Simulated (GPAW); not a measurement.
# NdN (Fm-3m) in GPAW: settings compared

Aim: see how the results for NdN move with the level of theory and the settings. Levels: BEEF-vdW, r2SCAN. Tasks: equation of state, band structure.

Everything below comes from runs of GPAW 26.7.0. Logs are shortened: lines on timing, memory, paths and dates and some standing lists are left out, and cuts for length are marked. The log counts tension as positive stress, the text compression.

### 1 The structure

Symmetry: Fm-3m, No. 225, cubic system. Conventional cell: a = 5.132 Å, b = 5.132 Å, c = 5.132 Å, α = 90.00°, β = 90.00°, γ = 90.00°. Around Nd (site symmetry m-3m) lie 6 N at 2.57 Å. N (site symmetry m-3m) is surrounded by 6 Nd at 2.57 Å.

### 2 Equation of state, BEEF-vdW, collinear spin, ferromagnetic start

run.py

```python
import spglib
from ase import Atoms
from ase.eos import EquationOfState
from ase.io import Trajectory, read
from ase.units import GPa
from gpaw import GPAW, PW

atoms = read('NdN.cif')
cell, positions, numbers = spglib.find_primitive(
    (atoms.cell[:], atoms.get_scaled_positions(), atoms.numbers), symprec=1e-4)
atoms = Atoms(numbers, cell=cell, scaled_positions=positions, pbc=True)
atoms.set_initial_magnetic_moments([3.0, 0.0])

traj = Trajectory('eos.traj', 'w')
volumes, energies = [], []
for x in [0.94, 0.96, 0.98, 1.0, 1.02, 1.04, 1.06]:
    a = atoms.copy()
    a.set_cell(atoms.cell * x**(1 / 3), scale_atoms=True)
    calc = GPAW(mode=PW(800),
                xc={'name': 'BEEF-vdW', 'backend': 'libvdwxc'},
                kpts={'size': (6, 6, 6), 'gamma': True},
                occupations={'name': 'fermi-dirac', 'width': 0.05},
                nbands=22,
                convergence={'density': 1e-05, 'energy': 1e-05},
                maxiter=150,
                txt=f'eos-{x:.2f}.txt')
    a.calc = calc
    energies.append(a.get_potential_energy(force_consistent=True))
    volumes.append(a.get_volume())
    calc.write(f'eos-{x:.2f}.gpw')
    traj.write(a)
    print(f'{x:.2f} {volumes[-1]:10.4f} A^3 {energies[-1]:14.6f} eV', flush=True)

v0, e0, B = EquationOfState(volumes, energies, eos='birchmurnaghan').fit()
print(f'V0 = {v0:.4f} A^3, E0 = {e0:.6f} eV, B0 = {B / GPa:.2f} GPa')
```

NdN.cif

```cif
data_NdN
_cell_length_a 5.13200000
_cell_length_b 5.13200000
_cell_length_c 5.13200000
_cell_angle_alpha 90.00000000
_cell_angle_beta 90.00000000
_cell_angle_gamma 90.00000000
_space_group_name_H-M_alt 'Fm-3m'
_space_group_name_Hall '-F 4 2 3'
_space_group_IT_number 225
loop_
_space_group_symop_operation_xyz
'x,y,z'
'-x,-y,-z'
'-y,x,z'
'y,-x,-z'
'-x,-y,z'
'x,y,-z'
'y,-x,z'
'-y,x,-z'
'x,-y,-z'
'-x,y,z'
'-y,-x,-z'
'y,x,z'
'-x,y,-z'
'x,-y,z'
'y,x,-z'
'-y,-x,z'
'z,x,y'
'-z,-x,-y'
'z,-y,x'
'-z,y,-x'
'z,-x,-y'
'-z,x,y'
'z,y,-x'
'-z,-y,x'
'-z,x,-y'
'z,-x,y'
'-z,-y,-x'
'z,y,x'
'-z,-x,y'
'z,x,-y'
'-z,y,x'
'z,-y,-x'
'y,z,x'
'-y,-z,-x'
'x,z,-y'
'-x,-z,y'
'-y,z,-x'
'y,-z,x'
'-x,z,y'
'x,-z,-y'
'-y,-z,x'
'y,z,-x'
'-x,-z,-y'
'x,z,y'
'y,-z,-x'
'-y,z,x'
'x,-z,y'
'-x,z,-y'
'x,y+1/2,z+1/2'
'-x,-y+1/2,-z+1/2'
'-y,x+1/2,z+1/2'
'y,-x+1/2,-z+1/2'
[... 63 lines left out ...]
'-z+1/2,y,-x+1/2'
'z+1/2,-x,-y+1/2'
'-z+1/2,x,y+1/2'
'z+1/2,y,-x+1/2'
'-z+1/2,-y,x+1/2'
'-z+1/2,x,-y+1/2'
'z+1/2,-x,y+1/2'
'-z+1/2,-y,-x+1/2'
'z+1/2,y,x+1/2'
'-z+1/2,-x,y+1/2'
'z+1/2,x,-y+1/2'
'-z+1/2,y,x+1/2'
'z+1/2,-y,-x+1/2'
'y+1/2,z,x+1/2'
'-y+1/2,-z,-x+1/2'
'x+1/2,z,-y+1/2'
'-x+1/2,-z,y+1/2'
'-y+1/2,z,-x+1/2'
'y+1/2,-z,x+1/2'
'-x+1/2,z,y+1/2'
'x+1/2,-z,-y+1/2'
'-y+1/2,-z,x+1/2'
'y+1/2,z,-x+1/2'
'-x+1/2,-z,-y+1/2'
'x+1/2,z,y+1/2'
'y+1/2,-z,-x+1/2'
'-y+1/2,z,x+1/2'
'x+1/2,-z,y+1/2'
'-x+1/2,z,-y+1/2'
'x+1/2,y+1/2,z'
'-x+1/2,-y+1/2,-z'
'-y+1/2,x+1/2,z'
'y+1/2,-x+1/2,-z'
'-x+1/2,-y+1/2,z'
'x+1/2,y+1/2,-z'
'y+1/2,-x+1/2,z'
'-y+1/2,x+1/2,-z'
'x+1/2,-y+1/2,-z'
'-x+1/2,y+1/2,z'
'-y+1/2,-x+1/2,-z'
'y+1/2,x+1/2,z'
'-x+1/2,y+1/2,-z'
'x+1/2,-y+1/2,z'
'y+1/2,x+1/2,-z'
'-y+1/2,-x+1/2,z'
'z+1/2,x+1/2,y'
'-z+1/2,-x+1/2,-y'
'z+1/2,-y+1/2,x'
'-z+1/2,y+1/2,-x'
'z+1/2,-x+1/2,-y'
'-z+1/2,x+1/2,y'
'z+1/2,y+1/2,-x'
'-z+1/2,-y+1/2,x'
'-z+1/2,x+1/2,-y'
'z+1/2,-x+1/2,y'
'-z+1/2,-y+1/2,-x'
'z+1/2,y+1/2,x'
'-z+1/2,-x+1/2,y'
'z+1/2,x+1/2,-y'
'-z+1/2,y+1/2,x'
'z+1/2,-y+1/2,-x'
'y+1/2,z+1/2,x'
'-y+1/2,-z+1/2,-x'
'x+1/2,z+1/2,-y'
'-x+1/2,-z+1/2,y'
'-y+1/2,z+1/2,-x'
'y+1/2,-z+1/2,x'
'-x+1/2,z+1/2,y'
'x+1/2,-z+1/2,-y'
'-y+1/2,-z+1/2,x'
'y+1/2,z+1/2,-x'
'-x+1/2,-z+1/2,-y'
'x+1/2,z+1/2,y'
'y+1/2,-z+1/2,-x'
'-y+1/2,z+1/2,x'
'x+1/2,-z+1/2,y'
'-x+1/2,z+1/2,-y'
loop_
_atom_site_label
_atom_site_type_symbol
_atom_site_symmetry_multiplicity
_atom_site_Wyckoff_symbol
_atom_site_fract_x
_atom_site_fract_y
_atom_site_fract_z
_atom_site_occupancy
Nd1 Nd 4 b 0.5000000000 0.0000000000 0.0000000000 1
N1 N 4 a 0.0000000000 0.0000000000 0.0000000000 1
```

Potentials or basis: GPAW PAW data sets (gpaw-data 1.2.1), pw.

Started as:

```
> OMP_NUM_THREADS=1 python run.py
```

The log of the run:

```text
__  _  _
 | _ |_)|_||  |
 |__||  | ||/\| - 26.7.0

Input parameters:
  mode=PW(ecut=800.0),
  convergence={'density': 1e-05, 'energy': 1e-05},
  kpts=MonkhorstPack(size=(6, 6, 6), gamma=True),
  maxiter=150,
  nbands=22,
  occupations=Occupations(name='fermi-dirac', width=0.05),
  xc=XC(name='BEEF-vdW', backend='libvdwxc')

Diagonalizing LCAO Hamiltonian
Converting LCAO to pw mode

               Nd

       N

Atoms  # Å, Bohr magnetons
|   | symbol |        x |        y |        z |    initial magnetic moments |
|---|--------|----------|----------|----------|-----------------------------|
| 0 |     Nd | 2.513618 | 2.513618 | 2.513618 | ( 0.0000,  0.0000,  3.0000) |
| 1 |      N | 0.000000 | 0.000000 | 0.000000 | ( 0.0000,  0.0000,  0.0000) |

Unit cell  # Å
| periodic |        x |        y |        z |  lengths |    angles |
|----------|----------|----------|----------|----------|-----------|
|      yes | 0.000000 | 2.513618 | 2.513618 | 3.554793 | 60.000000 |
|      yes | 2.513618 | 0.000000 | 2.513618 | 3.554793 | 60.000000 |
|      yes | 2.513618 | 2.513618 | 0.000000 | 3.554793 | 60.000000 |

Number of symmetries: 48
Symmetry operations  # r_c * U_cc + t_c -> r_c
|    | kind |            matrix            |
|----|------|------------------------------|
|  0 |  σ   |  1, 0, 0,  1, 0,-1,  1,-1, 0 |
|  1 |  C2  |  1, 0, 0,  1,-1, 0,  1, 0,-1 |
|  2 |  E   |  1, 0, 0,  0, 1, 0,  0, 0, 1 |
|  3 |  σ   |  1, 0, 0,  0, 0, 1,  0, 1, 0 |
|  4 |  C4  |  1, 0,-1,  1, 0, 0,  1,-1, 0 |
|  5 |  S6  |  1, 0,-1,  1,-1, 0,  1, 0, 0 |
|  6 |  σ   |  1, 0,-1,  0, 1,-1,  0, 0,-1 |
|  7 |  C3  |  1, 0,-1,  0, 0,-1,  0, 1,-1 |
|  8 |  S6  |  1,-1, 0,  1, 0, 0,  1, 0,-1 |
|  9 |  C4  |  1,-1, 0,  1, 0,-1,  1, 0, 0 |
| 10 |  C3  |  1,-1, 0,  0,-1, 1,  0,-1, 0 |
| 11 |  σ   |  1,-1, 0,  0,-1, 0,  0,-1, 1 |
| 12 |  σ   |  0, 1, 0,  1, 0, 0,  0, 0, 1 |
| 13 |  C4  |  0, 1, 0,  0, 1,-1, -1, 1, 0 |
| 14 |  C3  |  0, 1, 0,  0, 0, 1,  1, 0, 0 |
| 15 |  S6  |  0, 1, 0, -1, 1, 0,  0, 1,-1 |
| 16 |  C2  |  0, 1,-1,  1, 0,-1,  0, 0,-1 |
| 17 |  σ   |  0, 1,-1,  0, 1, 0, -1, 1, 0 |
| 18 |  S4  |  0, 1,-1,  0, 0,-1,  1, 0,-1 |
| 19 |  C4  |  0, 1,-1, -1, 1, 0,  0, 1, 0 |
| 20 |  C3  |  0, 0, 1,  1, 0, 0,  0, 1, 0 |
| 21 |  σ   |  0, 0, 1,  0, 1, 0,  1, 0, 0 |
| 22 |  S6  |  0, 0, 1,  0,-1, 1, -1, 0, 1 |
| 23 |  C4  |  0, 0, 1, -1, 0, 1,  0,-1, 1 |
| 24 |  S4  |  0, 0,-1,  1, 0,-1,  0, 1,-1 |
| 25 |  C3  |  0, 0,-1,  0, 1,-1,  1, 0,-1 |
| 26 |  C2  |  0, 0,-1,  0,-1, 0, -1, 0, 0 |
| 27 |  S6  |  0, 0,-1, -1, 0, 0,  0,-1, 0 |
| 28 |  S4  |  0,-1, 1,  1,-1, 0,  0,-1, 0 |
| 29 |  C4  |  0,-1, 1,  0, 0, 1, -1, 0, 1 |
| 30 |  C2  |  0,-1, 1,  0,-1, 0,  1,-1, 0 |
| 31 |  σ   |  0,-1, 1, -1, 0, 1,  0, 0, 1 |
| 32 |  C3  |  0,-1, 0,  1,-1, 0,  0,-1, 1 |
| 33 |  S6  |  0,-1, 0,  0, 0,-1, -1, 0, 0 |
| 34 |  S4  |  0,-1, 0,  0,-1, 1,  1,-1, 0 |
| 35 |  C2  |  0,-1, 0, -1, 0, 0,  0, 0,-1 |
| 36 |  C2  | -1, 1, 0,  0, 1, 0,  0, 1,-1 |
| 37 |  S6  | -1, 1, 0,  0, 1,-1,  0, 1, 0 |
| 38 |  S4  | -1, 1, 0, -1, 0, 1, -1, 0, 0 |
| 39 |  C3  | -1, 1, 0, -1, 0, 0, -1, 0, 1 |
| 40 |  S6  | -1, 0, 1,  0, 0, 1,  0,-1, 1 |
| 41 |  C2  | -1, 0, 1,  0,-1, 1,  0, 0, 1 |
| 42 |  C3  | -1, 0, 1, -1, 1, 0, -1, 0, 0 |
| 43 |  S4  | -1, 0, 1, -1, 0, 0, -1, 1, 0 |
| 44 |  C2  | -1, 0, 0,  0, 0,-1,  0,-1, 0 |
| 45 |  i   | -1, 0, 0,  0,-1, 0,  0, 0,-1 |
| 46 |  σ   | -1, 0, 0, -1, 1, 0, -1, 0, 1 |
| 47 |  C2  | -1, 0, 0, -1, 0, 1, -1, 1, 0 |

BZ-sampling:
  Number of BZ points: 216
  Number of IBZ points: 16

  Monkhorst-Pack size: [6, 6, 6]
  Monkhorst-Pack shift: [0.08333333333333333, 0.08333333333333333, 0.08333333333333333]

K-points  # in reciprocal-cell coordinates
|     |                                coordinates |     weight |
|-----|--------------------------------------------|------------|
|   0 | (  0.00000000,   0.00000000,   0.00000000) | 0.00462963 |
|   1 | (  0.16666667,   0.16666667,   0.00000000) | 0.02777778 |
|   2 | (  0.16666667,   0.16666667,   0.16666667) | 0.03703704 |
[... 58 lines left out ...]

    Using partial waves for Nd as LCAO basis

  N:
    name:    Nitrogen
    Z:       7.0
    valence: 5
    core:    2
    charge:  0.0  # [|e|]
    compensation charges:
      type: gauss
      rc: 0.18  # [Å]
      lmax: 2
    cutoffs:
      filter: 1.11  # [Å]
      core: 0.96  # [Å]
    projectors
    | kind |    occ | energy [eV] | rcut [Å] |
    |------|--------|-------------|----------|
    |   2s |  2.000 |     -18.583 |    0.603 |
    |   2p |  3.000 |      -7.089 |    0.529 |
    |    s |        |       8.629 |    0.603 |
    |    p |        |      20.123 |    0.529 |
    |    d |        |       0.000 |    0.577 |

    Using partial waves for N as LCAO basis

Reference energy: -263362.616031  # eV

eigensolver:
  PPCG
  Converge bands: occupied
  niter=2

density mixing:
  MSR1-Mixer
  Pratt-step length: 0.05
  Maximum mixing coefficient: 0.75
  Old densities: 10
  SVD Regularization: 0.005
  Good broyden scale: 1.0
  Trust region scale: 1.0
  Backstep threshold: 4.0
  History deletion threshold: 6.0
  Fourier metric: weight=20.0, sigma=0.015

occupation numbers:
  Fermi-Dirac:
    width: 0.0500  # eV

poisson solver:
  ecut: 6400.0  # eV

xc functional:
  name: vdW-BEEF with libvdwxc
  Mode: serial
  Semilocal: BEEVDW with 2 nearest neighbor stencil
  Corresponding non-local functional: vdW-DF2
  Local blocksize: 48 x 48 x 48
  PAW datasets: PBE

convergence criteria:
- Maximum integral of absolute [dens]ity change: 1e-05 electrons / valence electron
- Maximum [total energy] change in last 3 cyles: 1e-05 eV / valence electron
- Maximum integral of absolute [eigenst]ate change: 4e-08 eV^2 / valence electron
maximum number of iterations: 150

SCF iterations
|iter     | |      energy | eigst |  dens |  magmom |
|---------|-|-------------|-------|-------|---------|
|iter:   1| | -245.841135 | +0.05 |       |  +3.0060|
|iter:   2| | -238.651139 | -1.09 | -0.37 |  +2.8861|
|iter:   3| | -234.232892 | -0.75 | -0.64 |  +2.8191|
|iter:   4| | -234.145523 | -1.93 | -1.09 |  +2.8552|
|iter:   5| | -234.175329 | -3.06 | -1.15 |  +2.8677|
|iter:   6| | -234.211475 | -3.07 | -1.34 |  +2.9199|
|iter:   7| | -234.224847 | -3.63 | -1.73 |  +2.9626|
|iter:   8| | -234.229687 | -3.32 | -2.11 |  +2.9874|
|iter:   9| | -234.231276 | -3.86 | -2.53 |  +3.0036|
|iter:  10| | -234.231627 | -4.58 | -2.95 |  +3.0044|
|iter:  11| | -234.231549 | -6.33 | -3.36 |  +3.0027|
|iter:  12| | -234.231542c| -6.62 | -3.57 |  +3.0005|
|iter:  13| | -234.231520c| -7.25 | -4.26 |  +3.0000|
|iter:  14| | -234.231518c| -7.89c| -4.80 |  +2.9999|
|iter:  15| | -234.231516c| -8.27c| -5.38c|  +2.9999|

Converged in 15 steps
Energy contributions relative to reference atoms: (reference = -263362.616031)

Energy contributions:
  Kinetic:         -20.304624
  Coulomb:          12.795427
  Zero:              2.214674
  External:          0.000000
  Xc:             -228.887552
  Entropy:          -0.098883
  Spinorbit:         0.000000
  ----------------------------
  Free energy:    -234.280957
  Extrapolated:   -234.231516

dipole moment: (-12.505492, -12.505492, -12.505492)  # |e|*Ang

Total magnetic moment: (0.000000, 0.000000, 2.999877)

Local magnetic moments
|        x |        y |         z |
|----------|----------|-----------|
| 0.000000 | 0.000000 |  2.972811 |  # Nd   0
| 0.000000 | 0.000000 | -0.136707 |  # N    1

Fermi level: 11.143
Eigenvalues  # (at kpt = [0.000, 0.000, 0.000])
| band index |      eig [eV] | occ [0-1] |      eig [eV] | occ [0-1] |
|------------|---------------|-----------|---------------|-----------|
|          0 |       -25.448 |     1.000 |       -23.884 |     1.000 |
|          1 |        -5.870 |     1.000 |        -4.677 |     1.000 |
|          2 |        -5.870 |     1.000 |        -4.677 |     1.000 |
|          3 |        -5.870 |     1.000 |        -4.677 |     1.000 |
|          4 |        -1.605 |     1.000 |        -1.942 |     1.000 |
|          5 |         9.654 |     1.000 |         9.908 |     1.000 |
|          6 |         9.654 |     1.000 |         9.908 |     1.000 |
|          7 |         9.654 |     1.000 |         9.908 |     1.000 |
|          8 |        10.674 |     1.000 |        13.209 |     0.000 |
|          9 |        11.303 |     0.040 |        13.685 |     0.000 |
|         10 |        11.303 |     0.040 |        13.685 |     0.000 |
|         11 |        11.303 |     0.040 |        13.685 |     0.000 |
|         12 |        12.705 |     0.000 |        14.096 |     0.000 |
|         13 |        12.705 |     0.000 |        14.096 |     0.000 |
|         14 |        12.705 |     0.000 |        14.096 |     0.000 |
|         15 |        13.743 |     0.000 |        14.470 |     0.000 |
|        ... |               |           |               |           |
|         21 |        21.742 |     0.000 |        23.180 |     0.000 |

No gap
No difference between direct/indirect transitions
# Writing to eos-0.94.gpw (mode='')
```

It took 4.7 min on 1 thread of Arm Neoverse V2, shared host; peak memory 0.46 GiB.

What came out:

```yaml
Equilibrium_volume: 16.62 Å³/atom
Bulk_modulus: 118 GPa
Pressure_derivative_of_the_bulk_modulus: "4.6 (rough: it moves with the points fitted)"
```

Energy against volume, from the lowest point:
| volume (Å³/atom) | energy (meV/atom) |
| --- | --- |
| 15.882 | 13.04 |
| 16.220 | 3.58 |
| 16.558 | 0.00 |
| 16.895 | 1.54 |
| 17.233 | 7.61 |
| 17.571 | 17.85 |
| 17.909 | 31.78 |

Caveat: one-centre terms of the f shell are cut off; the magnetic or orbital state may not be the lowest; the PAW data sets were made with another functional, which shifts forces and pressure a little; spin-orbit coupling is left out, which moves the levels of the heavy elements; without U or exact exchange the f levels are misplaced, which can close gaps and shift moments and volumes.

(Continued in part 2 of 2.)
